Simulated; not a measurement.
Input file:

```yaml
crystal:
  lattice:
    - [0.0, 1.8210644107, 1.8210644107]
    - [1.8210644107, 0.0, 1.8210644107]
    - [1.8210644107, 1.8210644107, 0.0]
  atoms:
    - { symbol: Ni, position: [0.0, 0.0, 0.0] }
    - { symbol: H, position: [0.5, 0.5, 0.5] }
basis:
  ecutwfc: 500
kpoints:
  mp_grid: { grid: [20, 20, 20] }
hamiltonian:
  xc: r2scan
scf:
  occupations: { method: gaussian, width: 0.1 }
output:
  forces: true
  stress: true
  eigenvalues: true
```

Launched with
```bash
dft run input.yaml --threads 1 --pin off --max-ram 2560MiB --backend cpu --events-out ev --progress --plain --runs-dir out
```

All numbers below come from DFT r2SCAN, scalar-relativistic, plane waves, PAW.

Abridged output:

```
Pseudopotentials: kind: paw
Pseudopotential: Ni, paw, valence charge 18, recommended cutoff 500 eV (meta_gga)
Pseudopotential: H, paw, valence charge 1, recommended cutoff 500 eV (meta_gga)
Functional definition: r2SCAN
Crystal: 2 atoms, lattice volume = 12.078 Å³
Basis set: ecut = 500 eV, 331 PW (Γ), exchange–correlation on 80×80×80 points (64 copies of the dense FFT grid, shifted against one another)
Bands: 14, of which v1, the nominal top of the filled ones, is band 10 counted from 1 (9 counted from 0)
Symmetry: 48 space group operations
Space group: Fm-3m (ITA 225), of the structure as read, at distance tolerance 2.3e-5 Å
k-points: 256 of 8000
Initial density: superposition of atomic densities (neutral atoms: chi_scale 0, normalization atom), corrected by the library's trained network
Initial wavefunctions: pseudopotential atomic-orbital guess
Functional: x = r2scan, c = r2scan; τ floored in thin density (d = 2e-4 eV/Å³)
SCF iter   1: F=—  HF=-5861.179803 eV  |F-HF|=—  |Δ(HF+E_count)|=         —  Δρ=2.76e-2  dr2=5.74e-2  dr2_τ=4.89e-2  ethr=1.77e-3  ⟨swp⟩=5.1  Hψ=17515  notcnv=0
SCF iter   2: F=—  HF=-5861.256596 eV  |F-HF|=—  |Δ(HF+E_count)|=   7.68e-2  Δρ=2.15e-2  dr2=2.98e-2  dr2_τ=6.81e-4  ethr=3.02e-4  ⟨swp⟩=2.5  Hψ=8564  notcnv=0  defer=81
SCF iter   3: F=—  HF=-5861.248940 eV  |F-HF|=—  |Δ(HF+E_count)|=   7.66e-3  Δρ=9.93e-3  dr2=6.82e-3  dr2_τ=2.24e-5  ethr=1.57e-4  ⟨swp⟩=2.0  Hψ=5729  notcnv=0  defer=81
SCF iter   4: F=—  HF=-5861.248280 eV  |F-HF|=—  |Δ(HF+E_count)|=   6.60e-4  Δρ=2.37e-3  dr2=3.26e-4  dr2_τ=1.14e-5  ethr=3.59e-5  ⟨swp⟩=2.1  Hψ=5766  notcnv=0  defer=81
SCF iter   5: F=—  HF=-5861.248217 eV  |F-HF|=—  |Δ(HF+E_count)|=   6.31e-5  Δρ=1.53e-3  dr2=1.44e-4  dr2_τ=7.06e-7  ethr=1.71e-6  ⟨swp⟩=1.3  Hψ=3983  notcnv=0  defer=81
SCF iter   6: F=—  HF=-5861.248195 eV  |F-HF|=—  |Δ(HF+E_count)|=   2.23e-5  Δρ=1.37e-4  dr2=1.22e-6  dr2_τ=5.34e-8  ethr=7.57e-7  ⟨swp⟩=2.1  Hψ=4570  notcnv=0  defer=81
SCF iter   7: F=—  HF=-5861.248192 eV  |F-HF|=—  |Δ(HF+E_count)|=   2.85e-6  Δρ=3.63e-5  dr2=7.14e-8  dr2_τ=6.16e-10  ethr=5.26e-10  ⟨swp⟩=5.6  Hψ=17775  notcnv=0
SCF iter   8: F=-5861.248192 eV  HF=-5861.248192 eV  |F-HF|=2.09e-9  |Δ(HF+E_count)|=   6.25e-9  Δρ=9.54e-6  dr2=6.24e-9  dr2_τ=3.19e-10  ethr=3.76e-10  ⟨swp⟩=3.0  Hψ=13420  notcnv=0
SCF 1 converged in 8 iterations: F = -5861.248192 eV  dr2 = 6.24e-9
SCF converged after 8 iterations
Free energy (F): -5861.248192 eV
Harris-Foulkes:  -5861.248192 eV  (|F-HF|=2.09e-9)
Internal energy: -5861.245428 eV  (E = F + TS)
E sigma→0 (E₀):  -5861.246810 eV
Entropy (-TS):   -0.002764 eV (-1.382 meV/atom)
Fermi energy:    17.879672 eV
--- Per-component energies (eV) ---
  E_band       = -303.532928
  E_kinetic    = 299.828984
  E_local      = -3535.713307  (includes V_loc(G=0)·N_el)
  E_nonlocal   = 648.578492
  E_hartree    = 1488.631984
  E_xc         = -88.517996
  E_vxc        = -130.676651  (∫ρ·V_xc dr)
  E_paw        = -1650.585866  (= ΣΔE_a)
  E_vpaw       = -572.102215  (= ΣTr[D̂ρ^β])
  E_aug_tail   = -0.000302  (compensation charges beyond the density's cutoff)
  E_vtau       = 9.293846  (kinetic-family band-sum trace: ∫τ·v_τ [+ j·A + Jᵃ·Aᵃ] dr)
  E_ewald      = -3023.167348
  E_core_change = -0.300069  (= ΣΔE_core)
  E_smearing   = -0.002764  (= −TS)
--- Forces (eV/Å), atoms counted from 1 ---
  atom   1  Ni     0.00000000     0.00000000     0.00000000
  atom   2  H      0.00000000     0.00000000     0.00000000
--- Stress (GPa, compression-positive) ---
        7.110955       0.000000       0.000000
        0.000000       7.110955       0.000000
        0.000000       0.000000       7.110955
  P = ⅓ Tr σ = 7.1110 GPa (71.110 kbar)
--- Band table (eV; the first three rows and the last of 256) ---
  k-point 0: bands = ["-88.8861", "-47.7472", "-47.7472", "-47.7472", "4.4826", "15.6343", "15.6343", "15.6343", "16.6163", "16.6163", "33.9291", "40.0448", "40.4328", "40.4328"]
  k-point 1: bands = ["-88.8855", "-47.7513", "-47.7477", "-47.7477", "4.5709", "15.6044", "15.6553", "15.6553", "16.6029", "16.6029", "33.4172", "39.5284", "40.3608", "40.3608"]
  k-point 2: bands = ["-88.8839", "-47.7633", "-47.7494", "-47.7494", "4.8339", "15.5158", "15.7100", "15.7100", "16.5712", "16.5712", "32.1365", "38.2754", "40.1762", "40.1762"]
  k-point 255: bands = ["-88.8559", "-47.8559", "-47.8559", "-47.8108", "10.3137", "14.7212", "14.7212", "16.3593", "17.5621", "21.2748", "23.6512", "23.6512", "26.5740", "42.4575"]
```

The run converged.

The run took 7.4 s on 1 thread of Arm Neoverse V1 (shared host), peak memory 0.36 GiB.